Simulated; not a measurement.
# Several inputs for BaZrB2O6

Cell: a COD entry, taken as it stands.

```cif
data_BaZrB2O6
_symmetry_space_group_name_H-M 'R3c:H'
_symmetry_Int_Tables_number 161
_cell_length_a 5.1670
_cell_length_b 5.1670
_cell_length_c 33.9130
_cell_angle_alpha 90.000
_cell_angle_beta 90.000
_cell_angle_gamma 120.000
loop_
_atom_site_label
_atom_site_type_symbol
_atom_site_symmetry_multiplicity
_atom_site_Wyckoff_symbol
_atom_site_fract_x
_atom_site_fract_y
_atom_site_fract_z
Ba Ba 6 a 0.0000 0.0000 0.0000
Zr Zr 6 a 0.0000 0.0000 0.7499
B5 B 6 a 0.0000 0.0000 0.8810
B7 B 6 a 0.0000 0.0000 0.6193
O9 O 18 b 0.9046 0.7018 0.6202
O15 O 18 b 0.5384 0.5705 0.5470
```

One atom of each set is listed; the run and its k-mesh use a cell of 20 atoms with edges of 11.69, 11.69, 11.69 Å.

Reference run. The numbers come from a DFT calculation (PBE, plane waves and PAW, scalar-relativistic, 420 eV cutoff, Γ-centred 5×5×5 k-points, Fermi–Dirac smearing 0.02 eV).

It gives V_zz (10²¹ V/m²) O15 -5.20 (η 0.99), B7 2.59 (η 0.00), Ba 2.00 (η 0.00), among others. Each of these runs changes the input as listed (caps on SCF iterations aside):

A. kpoints.mp_grid.grid: [5, 5, 5] → [2, 2, 2]; basis.ecutrho_ratio: not typed → 12; scf.mixing.algorithm: not typed → broyden; scf.mixing.beta: not typed → 0.7
B. hamiltonian.dispersion: not typed → d4

**Question.** How does each run end, and how far do the gradients move?

**Answer.** 

| run | O15 V_zz (η) | B7 V_zz (η) | Ba V_zz (η) | largest change of a gradient tensor, all atoms | note |
| --- | --- | --- | --- | --- | --- |
| A | -5.22 (0.99) | 2.61 (0.00) | 2.07 (0.00) | 0.12 | converged; mesh coarser than the reference's |
| B | -5.20 (0.99) | 2.59 (0.00) | 2.00 (0.00) | 0.00 | converged |

Run A moves them most, on Zr (V_zz from -0.72 to -0.60).

Run A changes kpoints.mp_grid.grid, basis.ecutrho_ratio together, so the table can't tell their shares apart.

On the reference run: At this cell the principal stresses reach 5 GPa in size with PBE, which can matter for small gradients. The largest force is 0.6 eV/Å, so the atoms aren't at the calculated equilibrium and relaxing them would move these values. Without spin–orbit coupling (the program notes it for Ba and Zr) the gradients can shift by some per cent, and by up to a factor of two, as the program warns.

Timing: 3 timed runs behind this (inputs of 20 atoms) needed 16 to 97 s of wall time each, on one thread of Arm Neoverse V1. Launch command: `dft run input.yaml --threads 1 --pin off --max-ram 3072MiB --backend cpu --events-out ev --progress --plain --runs-dir out`. The hosts were shared, so the times are rough. The program was a development build.
